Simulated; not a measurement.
Runs of the program on IrPt. It takes space group R-3m (No. 166, trigonal). Conventional cell: a = 2.785 Å, b = 2.785 Å, c = 13.499 Å, α = 90.00°, β = 90.00°, γ = 120.00°. Pt (site symmetry -3m) has 6 Ir at 2.77 Å and 6 Pt at 2.78 Å as nearest neighbours. Around Ir (site symmetry -3m) lie 6 Pt at 2.77 Å and 6 Ir at 2.78 Å. The cell comes from a database or a generator and needn't be the stable form of this composition.

| task | level | spin | k mesh | cutoff (eV) | atoms under strain | points for each segment of the path | gap on the mesh (eV) | pressure (GPa) | V0 of scaled cells (Å³/atom) | B0 (GPa) |
| --- | --- | --- | --- | --- | --- | --- | --- | --- | --- | --- |
| elastic constants | PBEsol | off | 10 × 10 × 10 | 420 | clamped | - | none | (b) | - | - |
| equation of state | r2SCAN | off | 11 × 11 × 11 | 500 | - | - | - | - | 14.73 | (a) |
| band structure | PBEsol | SOC, no magnetisation | 11 × 11 × 11 | 420 | - | 14 | none | -11.0 | - | - |
| equation of state | LDA | off | 11 × 11 × 11 | 420 | - | - | - | - | 14.30 | 355 |

Alike in all rows: potentials or basis built-in PAW; cell as given; smearing fermi-dirac 0.05 eV.

Q: Estimate the missing entries.

A: (a) 323; (b) -11.9.

Caveats: the PAW data sets come from PBE, with cores solved anew for the run's functional, which leaves a small shift of forces and pressure (some runs); the cell was scaled at fixed shape and fractional positions, which overstates the stiffness of a crystal with free parameters, most of all of layers and chains (some runs); the cell is more than 3 GPa from zero pressure, which shifts response properties (some runs); elastic constants of metals need much finer meshes, so these are rough (some runs); the PAW data sets were made with another functional, which shifts forces and pressure a little (some runs).

A k mesh can miss the band edges, and rows without SOC leave out spin-orbit coupling on Ir, Pt.

A gap of «none» marks a metal or a gap under the smearing width.

Wall times with 2 atoms in the input: LDA equation of state, 26 s; PBEsol band structure with spin-orbit coupling, 32 s; PBEsol elastic-constant run, 37 s; r2SCAN equation of state, 54 s. They ran on 2 threads of Intel Xeon Platinum 8259CL (Skylake/Cascade Lake). This isn't a like-for-like benchmark. The hosts were shared, so the times are rough. The program was a development build.
